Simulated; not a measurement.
Yb:

```
Yb
1.0
     0.00000    2.74310    2.74310
     2.74310    0.00000    2.74310
     2.74310    2.74310    0.00000
Yb
1
Cartesian
  0.0000 0.0000 0.0000
```

| Item | Value |
| --- | --- |
| Program | unnamed code |
| Task | relaxation of cell and atoms |
| Functional | LDA |
| Potentials or basis | all-electron LAPW, scalar-relativistic |
| Basis error allowed | 0.0005 eV/atom |
| k mesh | 8 × 8 × 8 |
| Occupations | fermi-dirac, width 0.01 eV |
| Spin | collinear spin, ferromagnetic start, moments held on the sites |
| Starting moments | [1.0] μB |
| Hubbard terms | Yb f U = 4 eV |

At the start: volume 41.28 Å³/atom.

Task: Where does the relaxation end?

Result: Over 8 steps the energy falls by 394.7 meV/atom and the volume is 27.40 Å³/atom (-33.6 %); space group Fm-3m (No. 225, to 0.05 Å); moment 1.16 μB per cell.

The path:
```tsv
step	energy change (eV)	largest force (eV/Å)	volume (Å³)
1	0.0000	0.0000	41.28
2	-0.2333	0.0000	35.53
3	-0.3686	0.0000	30.35
4	-0.3932	0.0000	26.91
5	-0.3943	0.0000	27.72
6	-0.3946	0.0000	27.49
7	-0.3947	0.0000	27.40
8	-0.3947	0.0000	27.40
```

Final structure:
```
CELL_PARAMETERS angstrom
0.00000 2.39290 2.39290
2.39290 0.00000 2.39290
2.39290 2.39290 0.00000
ATOMIC_POSITIONS crystal
Yb 0.00000 0.00000 0.00000
```

Caveat: the magnetic state may not be the lowest; an open f shell can end in a state above the lowest; the electronic state changed during the relaxation; the volume moved by over 15 %; the typed start of the occupations wasn't kept; the SCF stop doesn't bound the stress; each atom's moment is held at its typed value, so this isn't a free magnetic state; U is the effective U less J, on atomic orbitals that reach past the spheres; the volume moved by -34 % from the deposited cell, more than functionals usually miss.

The LDA+U cell relaxation behind this needed 80 s on 2 threads of AMD EPYC 9R45 (Zen 5), with a peak memory of 0.55 GiB. Launch command: `dft run input.yaml --threads 2 --pin off --max-ram 6144MiB --backend cpu --events-out ev --progress --plain --runs-dir out`. The host was shared, and the program was a development build.
